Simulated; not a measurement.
**What moves the field gradients of ZrSnF6?**

Cell of run 1: a refined structure from the COD, atoms as given.

Space group P2/c (No. 13); a = 6.6119, b = 5.2503, c = 7.3928 Å, β = 120.40°.

| site | Wyckoff | site symmetry | x | y | z |
| --- | --- | --- | --- | --- | --- |
| Zr | 2e | 2 | 0.0000 | 0.5174 | 0.7500 |
| Sn | 2f | 2 | 0.5000 | 0.9690 | 0.2500 |
| F5 | 4g | 1 | 0.2378 | 0.7950 | 0.9173 |
| F9 | 4g | 1 | 0.1148 | 0.3151 | 0.0332 |
| F13 | 4g | 1 | 0.2981 | 0.3158 | 0.8082 |

One atom of each set is listed.

Relaxed positions (PBE, cell held):

Zr (0.0000, 0.5187, 0.7500)
Sn (0.5000, 0.9783, 0.2500)
F5 (0.2364, 0.8036, 0.9144)
F9 (0.1155, 0.3126, 0.0327)
F13 (0.3019, 0.3215, 0.8104)

All runs are DFT with the program (plane waves and PAW, scalar-relativistic unless spin–orbit coupling is named, Γ-centred meshes, Fermi–Dirac smearing where given) in this cell.

Run 1: PBE, atoms as given; 420 eV, 4×4×4 k-points, smearing 0.02 eV.
Run 2: PBE, atoms relaxed; 420 eV, 4×4×4 k-points, smearing 0.02 eV.
Run 3: r2SCAN, at the relaxed atoms; 500 eV, 4×4×4 k-points, smearing 0.02 eV.

**Question.** What does each run give, and what moves the gradients most?

**Answer.** 

| run | Zr V_zz (η) | Sn V_zz (η) | F5 V_zz (η) | F9 V_zz (η) | F13 V_zz (η) |
| --- | --- | --- | --- | --- | --- |
| 1 | -5.29 (0.11) | -9.46 (0.48) | 7.63 (0.31) | 6.28 (0.74) | 9.99 (0.16) |
| 2 | -5.01 (0.20) | -8.11 (0.34) | 7.64 (0.36) | 6.04 (0.84) | 9.84 (0.16) |
| 3 | -5.16 (0.25) | -9.22 (0.28) | 7.58 (0.35) | 6.04 (0.78) | 9.78 (0.19) |

V_zz in 10²¹ V/m². Against run 1, the gradient tensors on these sites move by at most 1.61 in run 2 (Sn), 1.15 in run 3 (Sn). Taken one at a time, the positions of the atoms (as given or relaxed) move the tensors on these sites by up to 1.61 (largest principal value of the change, on Sn), the functional (r2SCAN with its higher cutoff) by 1.10 (Sn).

Without spin–orbit coupling (the program notes it for Sn and Zr) the gradients can shift by some per cent, and by up to a factor of two, as the program warns. With these PAW files V_zz is typically within 2 to 3 % of all-electron values, but misses above 10 % occur on Sn. In runs 1, 3 the atoms aren't at the calculated equilibrium (largest force 0.31, 0.37 eV/Å).

Timing: 3 timed runs behind this (inputs of 16 atoms) took 57 s to 2.7 min of wall time each, on one thread of Arm Neoverse V2. Launch command: `dft run input.yaml --threads 1 --pin off --max-ram 3072MiB --backend cpu --events-out ev --progress --plain --runs-dir out`. The hosts were shared, and the program was a development build.
